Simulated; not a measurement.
Relaxation of LaIrSi, step by step

Method: PBE, scalar-relativistic; no spin polarisation; PAW, 420 eV, 4×4×4 k-mesh, Gaussian smearing of 0.05 eV; PAW files: the program's generated set soft_2.

The chain of runs began from a cell as deposited in COD, expanded in volume.

```yaml
crystal:
  lattice:
    - [6.3841396902, 0.0, 0.0]
    - [0.0, 6.3841396902, 0.0]
    - [0.0, 0.0, 6.3841396902]
  atoms:
    - { symbol: La, position: [0.1325, 0.1325, 0.1325] }
    - { symbol: La, position: [0.3675, 0.8675, 0.6325] }
    - { symbol: La, position: [0.6325, 0.3675, 0.8675] }
    - { symbol: La, position: [0.8675, 0.6325, 0.3675] }
    - { symbol: Si, position: [0.839, 0.839, 0.839] }
    - { symbol: Si, position: [0.661, 0.161, 0.339] }
    - { symbol: Si, position: [0.339, 0.661, 0.161] }
    - { symbol: Si, position: [0.161, 0.339, 0.661] }
    - { symbol: Ir, position: [0.423, 0.423, 0.423] }
    - { symbol: Ir, position: [0.077, 0.577, 0.923] }
    - { symbol: Ir, position: [0.923, 0.077, 0.577] }
    - { symbol: Ir, position: [0.577, 0.923, 0.077] }
basis:
  ecutwfc: 420
  ecutrho_ratio: 4
kpoints:
  mp_grid: { grid: [4, 4, 4] }
hamiltonian:
  xc: pbe
scf:
  occupations: { method: gaussian, width: 0.05 }
output:
  forces: true
  stress: true
  eigenvalues: true
relax:
  f_tol: 0.03
  max_steps: 60
  cell: { stress_tol: 0.3 }
```

Launched as:
```sh
dft run input.yaml --threads 4 --pin off --max-ram 8192MiB --backend cpu --events-out ev --progress --plain --runs-dir out
```

Positions (Å) and forces (eV/Å) at the first step:

```xyz
12
Lattice="6.384 0.000 0.000 0.000 6.384 0.000 0.000 0.000 6.384" Properties=species:S:1:pos:R:3:forces:R:3 pbc="T T T"
La    0.846    0.846    0.846    0.037    0.037    0.037
La    2.346    5.538    4.038   -0.037   -0.037    0.037
La    4.038    2.346    5.538    0.037   -0.037   -0.037
La    5.538    4.038    2.346   -0.037    0.037   -0.037
Si    5.356    5.356    5.356    0.002    0.002    0.002
Si    4.220    1.028    2.164   -0.002   -0.002    0.002
Si    2.164    4.220    1.028    0.002   -0.002   -0.002
Si    1.028    2.164    4.220   -0.002    0.002   -0.002
Ir    2.700    2.700    2.700    0.090    0.090    0.090
Ir    0.492    3.684    5.893   -0.090   -0.090    0.090
Ir    5.893    0.492    3.684    0.090   -0.090   -0.090
Ir    3.684    5.893    0.492   -0.090    0.090   -0.090
```

Question: Where does the relaxation end?

Answer: After 3 further evaluations the energy is 4.7 meV/atom lower and the largest force component 0.018 eV/Å; space group P2_13.
```xyz
12
Lattice="6.432 0.000 0.000 0.000 6.432 0.000 0.000 0.000 6.432" Properties=species:S:1:pos:R:3 pbc="T T T"
La    0.871    0.871    0.871
La    2.345    5.561    4.087
La    4.087    2.345    5.561
La    5.561    4.087    2.345
Si    5.404    5.404    5.404
Si    4.245    1.029    2.188
Si    2.188    4.245    1.029
Si    1.029    2.188    4.245
Ir    2.730    2.730    2.730
Ir    0.486    3.703    5.946
Ir    5.946    0.486    3.703
Ir    3.703    5.946    0.486
```

The course:

| step | E − E(end) (meV/atom) | largest force component (eV/Å) | P (GPa) | a (Å) | b (Å) | c (Å) | accepted |
| --- | --- | --- | --- | --- | --- | --- | --- |
| 1 | 4.73 | 0.090 | 2.62 | 6.384 | 6.384 | 6.384 | yes |
| 2 | 1.19 | 0.039 | -1.12 | 6.452 | 6.452 | 6.452 | yes |
| 3 | 0.08 | 0.018 | -0.10 | 6.432 | 6.432 | 6.432 | yes |
| 4 | 0.00 | 0.018 | -0.10 | 6.432 | 6.432 | 6.432 | yes |

Late in the path the plane-wave basis is renewed for the changed cell, which shifts energy and pressure at the same geometry (Pulay error), so rows before the renewal hold an offset.

Step 3 in full:

```xyz
12
Lattice="6.432 0.000 0.000 0.000 6.432 0.000 0.000 0.000 6.432" Properties=species:S:1:pos:R:3:forces:R:3 pbc="T T T"
La    0.871    0.871    0.871    0.009    0.009    0.009
La    2.345    5.561    4.087   -0.009   -0.009    0.009
La    4.087    2.345    5.561    0.009   -0.009   -0.009
La    5.561    4.087    2.345   -0.009    0.009   -0.009
Si    5.404    5.404    5.404    0.015    0.015    0.015
Si    4.245    1.029    2.188   -0.015   -0.015    0.015
Si    2.188    4.245    1.029    0.015   -0.015   -0.015
Si    1.029    2.188    4.245   -0.015    0.015   -0.015
Ir    2.730    2.730    2.730    0.018    0.018    0.018
Ir    0.486    3.703    5.946   -0.018   -0.018    0.018
Ir    5.946    0.486    3.703    0.018   -0.018   -0.018
Ir    3.703    5.946    0.486   -0.018    0.018   -0.018
```

Cost: 37 s on 4 threads of Intel(R) Xeon(R) Platinum 8259CL CPU @ 2.50GHz (Skylake/Cascade Lake) (shared host), peak memory 0.92 GiB.

These numbers lack spin–orbit coupling.
